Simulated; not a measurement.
# HfS3 (P2_1/m) in the unnamed code: band structure with HSE06

Aim: the band structure of HfS3 with HSE06.

Everything below comes from runs of the unnamed code. Logs are shortened: lines on timing, memory, paths and dates and some standing lists are left out, and cuts for length are marked.

**Measured values to compare with.**

“Insulator-to-superconductor transition in quasi-one-dimensional HfS3 under pressure”, 2021, arxiv:2111.02060 reports, for a bulk crystal of HfS3: band gap 2.45 eV (optical).

The results are compared with them further down.

## (1) The crystal as given

Symmetry: P2_1/m, No. 11, monoclinic system. The conventional cell has a = 5.134 Å, b = 3.599 Å, c = 9.169 Å, α = 90.00°, β = 97.56°, γ = 90.00°. Hf (site symmetry m) has 8 S at 2.58 to 2.72 Å as nearest neighbours. S (site symmetry m) is surrounded by 1 S at 2.07 Å. Around S (site symmetry m) lie 4 Hf at 2.58 to 2.72 Å. S (site symmetry m) is surrounded by 1 S at 2.07 Å.

The cell is a database's computed one.

## (2) Band structure, HSE06

Contents of input:

```
crystal:
  lattice:
    - [5.1340115123, 0.0, 0.0]
    - [0.0, 3.59888445, 0.0]
    - [-1.205881944, 0.0, 9.0894540011]
  atoms:
    - { symbol: Hf, position: [0.71441515, 0.25, 0.34864046] }
    - { symbol: Hf, position: [0.28558485, 0.75, 0.65135954] }
    - { symbol: S, position: [0.47284278, 0.75, 0.17804855] }
    - { symbol: S, position: [0.52715722, 0.25, 0.82195145] }
    - { symbol: S, position: [0.76229764, 0.75, 0.55190101] }
    - { symbol: S, position: [0.23770236, 0.25, 0.44809899] }
    - { symbol: S, position: [0.12427096, 0.25, 0.82181522] }
    - { symbol: S, position: [0.87572904, 0.75, 0.17818478] }
hamiltonian:
  xc: hse06
  pseudopotentials: { kind: paw }
kpoints:
  mp_grid: { grid: [4, 6, 2] }
  band_path:
    path:
      - [[0.0, 0.0, 0.0], [0.0, 0.0, 0.5], [-0.4713328177, 0.0, 0.6107071406], [-0.5, 0.0, 0.5], [-0.5, 0.5, 0.5], [-0.5286671823, 0.5, 0.3892928594], [-0.5, 0.5, 0.0], [-0.5, 0.0, 0.0], [-0.5286671823, 0.0, 0.3892928594]]
      - [[-0.4713328177, 0.5, 0.6107071406], [0.0, 0.5, 0.5], [0.0, 0.5, 0.0]]
      - [[0.0, 0.0, 0.5], [0.0, 0.5, 0.5]]
    npoints: 4
scf:
  occupations: { method: fermi_dirac, width: 0.05 }
  n_extra_bands: 20
output:
  forces: true
  stress: true
  eigenvalues: true
  fatbands: false
```

Potentials or basis: unnamed-code PAW.

The program printed:

```text
Warning: output.stress: scf.convergence.dr2_threshold = 1e-7 eV (the SCF's general default) is looser than the 8e-10 eV advised for a printed stress (1e-10 eV for each atom of the cell: 8). What an SCF threshold leaves in a stress goes as its square root, and in the free energy as the threshold itself, and one threshold admits the most on a small cell: of the crystals measured, under no hybrid functional and no lock of the moments, on runs that ended without the residual-converged pass, on stresses that held no estimate of that error, the worst erred by over 100 MPa in a component at 1e-7 eV an atom and by under 5 at 1e-10. Set scf.convergence.dr2_threshold to 8e-10 eV or tighter. The threshold is an SCF's pass mark: one that does not reach it within its budget of iterations ends unconverged, or closes short of it on a stop that the run arms, and scf.convergence.dr2_threshold's page says what that costs each kind of run
Warning: output.stress: scf.exx.energy_threshold = 1e-6 eV is looser than the 8e-8 eV advised for a stress under a hybrid functional (1e-8 eV for each atom of the cell: 8). Every SCF of the exchange loop can meet its threshold on dr2 while the loop round them stops early: no threshold on dr2 bounds what that leaves in the stress. Set scf.exx.energy_threshold to 8e-8 eV or tighter. The threshold is the loop's pass mark: a loop that does not reach it within its budget of cycles ends unconverged, and scf.exx.energy_threshold's page has the law
scf.n_extra_bands = 20 over 44 filled bands (N_el = 88.0): the run solves 64 bands
GPUs: using 1 of 1 available (devices: 1).
Engine: dft, x86_64-unknown-linux-gnu
Pseudopotentials: kind: paw
Pseudopotential: Hf, paw, valence charge 26, recommended cutoff 420 eV (normal), Hf.paw
Pseudopotential: S, paw, valence charge 6, recommended cutoff 420 eV (normal), S.paw
Functional definition: HSE06
  parameter a = 0.25
  parameter omega = 0.11/bohr
  exchange = pbe_x - a*pbe_x_sr(omega) + a*exact_x_sr(omega)
  correlation = pbe_c
device memory: the entry about to start is reckoned to put 2.9 GiB on a device that reports 38.3 GiB free (of which the cap on the GPU budget leaves the run 18.0 GiB)
GPU FFT provider: cuFFT
GPU libraries: cuBLAS 13.8.2, cuFFT 12.4.0, cuSOLVER 12.3.4
Crystal: 8 atoms, lattice volume = 167.943 Å³
Basis set: ecut = 420 eV, 3297 PW (Γ), exchange–correlation on 72×50×128 points (8 copies of the dense FFT grid, shifted against one another)
Bands: 64, of which v1, the nominal top of the filled ones, is band 44 counted from 1 (43 counted from 0)
Symmetry: 4 space group operations
Space group: P21/m (ITA 11), of the structure as read, at distance tolerance 5.5e-5 Å
k-points: 24 of 48
Non-local potential: Hf, projectors of the file, l = 0: 3, l = 1: 2, l = 2: 2, l = 3: 3
Non-local potential: S, projectors of the file, l = 0: 2, l = 1: 2, l = 2: 2
PAW form: soft (Blöchl's): semilocal exchange-correlation on the pseudo side does not see the compensation charge
PAW frozen core: Hf, regenerated for the run's functional, and the local potential with it (the file was generated under x = pbe(κ = 0.804, μ = 0.2195149727645171), c = pbe(β = 0.06672455060314922))
PAW frozen core: S, regenerated for the run's functional, and the local potential with it (the file was generated under x = pbe(κ = 0.804, μ = 0.2195149727645171), c = pbe(β = 0.06672455060314922))
PAW one-centre angular grid: Hf, 590 points (default); XC on 64 Gauss nodes
PAW one-centre angular grid: S, 110 points (default); XC on 64 Gauss nodes
Initial density: superposition of atomic densities (neutral atoms: chi_scale 0, normalization atom), corrected by the library's trained network
Initial wavefunctions: pseudopotential atomic-orbital guess
GPU buffer pool allocated for 57600 grid points (all kernels)
GPU transforms: local potential and band sums: pruned to the plane-wave sphere, on 36×25×64
Functional: x = pbe(κ = 0.804, μ = 0.2195149727645171), c = pbe(β = 0.06672455060314922), warm-up for x = pbe(κ = 0.804, μ = 0.2195149727645171) + 0.25 (exact − pbe) at short range (hse, ω = 0.20786987370883472 Å⁻¹), c = pbe(β = 0.06672455060314922); HSE06 as pw.x's `hse` composes it (authors' and Libxc's form: `xc: wpbeh`)
SCF iter   1: F=—  HF=-36864.544502 eV  |F-HF|=—  |Δ(HF+E_count)|=         —  Δρ=3.71e-3  dr2=3.97e-2  ethr=1.77e-3  ⟨swp⟩=14.9  Hψ=7442  notcnv=2
preconditioner: auto → none  [insulator: Δε(μ)=1.088 eV  Ē_g=13.593 eV  σ=0.050 eV  W_gap=1.00  n_scr=40 (ndim 8)  ℏωp=24.3 eV  f_vac=0.067  D(μ)=0.00/eV (n_scr^D=0)]
SCF iter   2: F=—  HF=-36864.555951 eV  |F-HF|=—  |Δ(HF+E_count)|=   1.14e-2  Δρ=3.15e-3  dr2=8.88e-2  ethr=4.51e-5  ⟨swp⟩=6.5  Hψ=4812  notcnv=0  defer=5
[... 47 lines left out ...]
GPU buffer pool allocated for 57600 grid points (all kernels)
GPU transforms: local potential and band sums: pruned to the plane-wave sphere, on 36×25×64
Exchange kernel: α = 0.2500, screened, ω = 0.2079 Å⁻¹, Wigner–Seitz truncation, v(0) = 1045.0295 eV·Å³, q-mesh 4×6×2, nearest image of the exchange supercell L = 18.34 Å, pair-density grid 24×18×40, without the augmentation charges, whose exchange is taken in its separable form by FFT convolution over the k-point mesh (sized by the pseudopotential files, 36×25×64 at the most), smooth part of the exact exchange by density-matrix convolution in up to 5.83 GiB of GPU memory as planned if the GPU has room (build and FFT work areas not counted)
Frozen-core exchange: fock
SCF iter   1: F=—  HF=-36868.956649 eV  |F-HF|=—  |Δ(HF+E_count)|=         —  Δρ=2.60e-6  dr2=6.79e-9  ethr=7.93e-10  ⟨swp⟩=7.8  Hψ=3870  notcnv=0
preconditioner: auto → none  [insulator: Δε(μ)=1.975 eV  Ē_g=16.261 eV  σ=0.050 eV  W_gap=1.00  n_scr=40 (ndim 8)  ℏωp=24.3 eV  f_vac=0.072  D(μ)=0.00/eV (n_scr^D=0)]
SCF iter   2: F=-36868.956649 eV  HF=-36868.956649 eV  |F-HF|=2.98e-10  |Δ(HF+E_count)|=   1.28e-9  Δρ=5.50e-7  dr2=5.16e-10  ethr=4.74e-12  ⟨swp⟩=4.0  Hψ=3645  notcnv=0
SCF 4 converged in 2 iterations: F = -36868.956649 eV  dr2 = 5.16e-10
  Residual-converged pass: ⟨swp⟩=2.0  Hψ=2590  notcnv=0  max |occ|·‖R‖ = 1.5e-6 eV (tolerance 1.7e-6 eV)  dr2=5.16e-10  dr2_onsite=2.83e-10  max |Δocc| = 1.3e-18
hybrid outer 3: dexx = +1.601e-9 eV, tail = 1.97e-9 eV, Δε = 1.08e-4 eV (about 1.86e-5 eV left of the loop's levels), ΔF = 8.91e-5 eV/Å (tail 1.79e-4)
device memory: the entry about to start is reckoned to put 1.3 GiB on a device that reports 41.3 GiB free (of which the cap on the GPU budget leaves the run 18.0 GiB)
NSCF: frozen V_eff on 47 k-points
hybrid SCF converged: 3 outer / 16 inner (+5 warm-up), last move |dexx| = 1.60e-9 eV, tail = 1.97e-9 eV
Stability not checked: this state was not tested for a lower state beside it, because the functional holds exact exchange (a hybrid, or Hartree-Fock), whose exchange loop this test does not read (fock_operator; see scf.lower_state_search)
Free energy (F): -36868.956649 eV
Frozen-core exchange: fock
Harris-Foulkes:  -36868.956649 eV  (|F-HF|=2.98e-10)
Internal energy: -36868.956649 eV  (E = F + TS)
E sigma→0 (E₀):  -36868.956649 eV
Fermi energy:    9.203615 eV
--- Per-component energies (eV) ---
  E_band       = -600.469535
  E_kinetic    = 1475.490282
  E_local      = -18141.213198  (includes V_loc(G=0)·N_el)
  E_nonlocal   = -2347.370804
  E_hartree    = 8396.115553
  E_xc         = -940.676559
  E_vxc        = -840.942330  (∫ρ·V_xc dr)
  E_exx        = -298.343664  (= α·E_x^exact, valence–valence)
  E_paw        = -17372.980840  (= ΣΔE_a)
  E_vpaw       = 3058.022967  (= ΣTr[D̂ρ^β])
  E_aug_tail   = 0.000007  (compensation charges beyond the density's cutoff)
  E_ewald      = -7641.721380
  E_core_change = 1.743953  (= ΣΔE_core)
  E_smearing   = -0.000000  (= −TS)
  E_closure    = -0.000000  (closes the sum)
  Σ components = -36868.956649   (vs F -36868.956649, Δ=0.00e0)
--- Forces (eV/Å), atoms counted from 1 ---
  atom   1  Hf     0.00192772    -0.00000000     0.00473220
  atom   2  Hf    -0.00192772     0.00000000    -0.00473220
  atom   3  S     -0.00874488    -0.00000000     0.03356475
  atom   4  S      0.00874488     0.00000000    -0.03356475
  atom   5  S     -0.00586854     0.00000000     0.04053814
  atom   6  S      0.00586854    -0.00000000    -0.04053814
  atom   7  S     -0.01193523    -0.00000000    -0.02256143
  atom   8  S      0.01193523     0.00000000     0.02256143
  max |Σ_I F_I| component: 6.94e-18 eV/Å
--- Stress (GPa, compression-positive) ---
        0.268129      -0.000000       0.016454
       -0.000000       0.671015       0.000000
        0.016454       0.000000       0.693042
  P = ⅓ Tr σ = 0.5441 GPa (5.441 kbar)
--- Band table (eV; the first three rows and the last of 24) ---
  k-point 0: bands = ["-56.7161", "-56.7151", "-24.1098", "-24.0736", "-23.9724", "-23.9624", "-23.9282", "-23.9007", "-8.4689", "-8.1876", "-6.7335", "-6.7073", "-6.7059", "-6.6967", "-6.6819", "-6.6755", "-6.6746", "-6.6672", "-6.6642", "-6.6631", "-6.6613", "-6.6585", "-6.6414", "-6.6403", "-5.7564", "-4.3446", "-2.8941", "-2.8762", "1.9546", "2.2677", "2.8661", "3.2095", "3.4059", "4.3040", "4.4418", "5.5853", "5.9159", "7.0151", "7.4577", "7.6624", "7.7519", "7.8755", "8.0168", "8.1924", "10.2273", "10.9710", "12.9894", "13.0144", "13.3459", "13.6653", "13.8684", "13.9340", "13.9674", "14.1970", "14.6804", "15.0804", "15.3662", "15.3984", "15.7928", "16.5832", "17.3219", "17.4163", "18.4309", "18.6720"]
  k-point 1: bands = ["-56.7161", "-56.7151", "-24.1097", "-24.0737", "-23.9724", "-23.9624", "-23.9282", "-23.9007", "-8.3439", "-8.3279", "-6.7329", "-6.7073", "-6.7059", "-6.7017", "-6.6819", "-6.6755", "-6.6746", "-6.6672", "-6.6642", "-6.6631", "-6.6613", "-6.6582", "-6.6414", "-6.6403", "-5.7258", "-4.3448", "-2.8975", "-2.8729", "2.0345", "2.1637", "2.4061", "3.2125", "4.0869", "4.3224", "4.4109", "5.7714", "5.9554", "6.5428", "7.3671", "7.7610", "7.7620", "7.8630", "7.9729", "8.1642", "10.1676", "11.0401", "12.9930", "13.0045", "13.4581", "13.4803", "13.7883", "13.9230", "13.9471", "14.4994", "14.9983", "15.0688", "15.2847", "15.4407", "15.6482", "16.7086", "17.5261", "17.6229", "18.5722", "18.6398"]
  k-point 2: bands = ["-56.7148", "-56.7140", "-24.0983", "-24.0704", "-24.0190", "-24.0141", "-23.9213", "-23.8975", "-8.3207", "-8.0993", "-6.7280", "-6.7172", "-6.6994", "-6.6899", "-6.6785", "-6.6744", "-6.6742", "-6.6722", "-6.6697", "-6.6586", "-6.6575", "-6.6564", "-6.6432", "-6.6410", "-5.6753", "-4.3404", "-2.8275", "-2.8119", "2.1445", "2.2245", "3.0505", "3.3833", "3.4338", "4.0212", "4.2708", "5.2042", "5.4384", "6.8928", "7.0041", "7.0476", "7.3087", "7.4305", "7.6309", "7.7814", "11.1893", "11.6972", "12.9873", "13.2173", "13.4627", "13.6086", "13.6168", "13.6684", "14.1084", "14.5415", "15.4195", "15.6646", "15.7460", "15.8644", "16.4833", "17.4327", "17.6441", "17.6742", "17.9585", "18.0457"]
  k-point 23: bands = ["-56.7109", "-56.7109", "-24.1683", "-24.1683", "-24.0553", "-24.0553", "-23.8968", "-23.8968", "-7.7039", "-7.7039", "-6.7065", "-6.7065", "-6.7047", "-6.7047", "-6.6841", "-6.6841", "-6.6724", "-6.6724", "-6.6605", "-6.6605", "-6.6592", "-6.6592", "-6.6446", "-6.6446", "-4.6172", "-4.6172", "-3.4844", "-3.4844", "2.1182", "2.1182", "3.8533", "3.8533", "4.5180", "4.5180", "4.5597", "4.5597", "5.1442", "5.1442", "6.1215", "6.1215", "6.4797", "6.4797", "6.9959", "6.9959", "11.0926", "11.0926", "12.8227", "12.8227", "13.3246", "13.3246", "13.8538", "13.8538", "14.5867", "14.5867", "15.5500", "15.5500", "16.1823", "16.1823", "16.9017", "16.9017", "18.4645", "18.4645", "19.4188", "19.4188"]
```

Run time: 3.6 min. Hardware: 1 × NVIDIA H100 80GB HBM3 with 2 threads of AMD EPYC 7R13 (Zen 3), shared host; peak memory 3 GiB.

What came out:

| Quantity | Value |
| --- | --- |
| Free energy | -36868.9566 eV |
| Pressure | 0.5 GPa |
| Largest force | 0.041 eV/Å |
| Band gap on the k mesh | 1.98 eV, indirect (least direct gap 2.00 eV) |
| Band gap along the path | 1.98 eV, indirect (least direct gap 2.00 eV) |

Forces on the atoms (eV/Å):
```
Hf   0.002  0.000  0.005
Hf  -0.002  0.000 -0.005
S   -0.009  0.000  0.034
S    0.009  0.000 -0.034
S   -0.006  0.000  0.041
S    0.006  0.000 -0.041
S   -0.012  0.000 -0.023
S    0.012  0.000  0.023
```

Stress tensor (GPa, compression positive):
```
0.27 0.00 0.02
0.00 0.67 0.00
0.02 0.00 0.69
```

Levels at the corners of the path, in eV from the valence-band top:
```csv
point,band 42,band 43,band 44,band 45,band 46,band 47
Γ,-0.32,-0.18,0.00,2.03,2.78,4.80
Y,-0.33,-0.22,-0.03,1.98,2.85,4.80
H,-0.52,-0.28,-0.26,2.50,2.61,2.82
C,-0.60,-0.29,-0.26,2.47,2.64,2.82
E,-1.71,-1.20,-1.20,2.90,2.90,4.63
M1,-1.71,-1.19,-1.19,2.92,2.92,4.58
A,-1.79,-1.11,-1.11,2.89,2.89,4.55
X,-0.27,-0.25,-0.20,2.46,2.63,2.80
H1,-0.52,-0.28,-0.26,2.50,2.61,2.82
M,-1.71,-1.19,-1.19,2.92,2.92,4.58
D,-2.12,-0.90,-0.90,4.70,4.70,5.28
Z,-2.07,-0.90,-0.90,4.67,4.67,5.25
Y,-0.33,-0.22,-0.03,1.98,2.85,4.80
D,-2.12,-0.90,-0.90,4.70,4.70,5.28
```

Caveat: spin-orbit coupling is left out, which moves the levels of the heavy elements; this functional lacks dispersion, which binds the layers, so the pressure and a relaxed spacing across them are unreliable; the PAW data sets come from PBE, with cores solved anew for the run's functional, which leaves a small shift of forces and pressure; the thresholds are loose for stress.

## (3) How close it comes

Step 2. A measured gap of HfS3 is 2.45 eV (optical; “Insulator-to-superconductor transition in quasi-one-dimensional HfS3 under pressure”, 2021, arxiv:2111.02060); the calculated 1.98 eV misses it by -0.47 eV. Spin-orbit coupling on Hf is left out. The value is that of HSE06, without temperature or zero-point motion. The cell is a database's relaxed one, not the measured one, which moves gaps too.
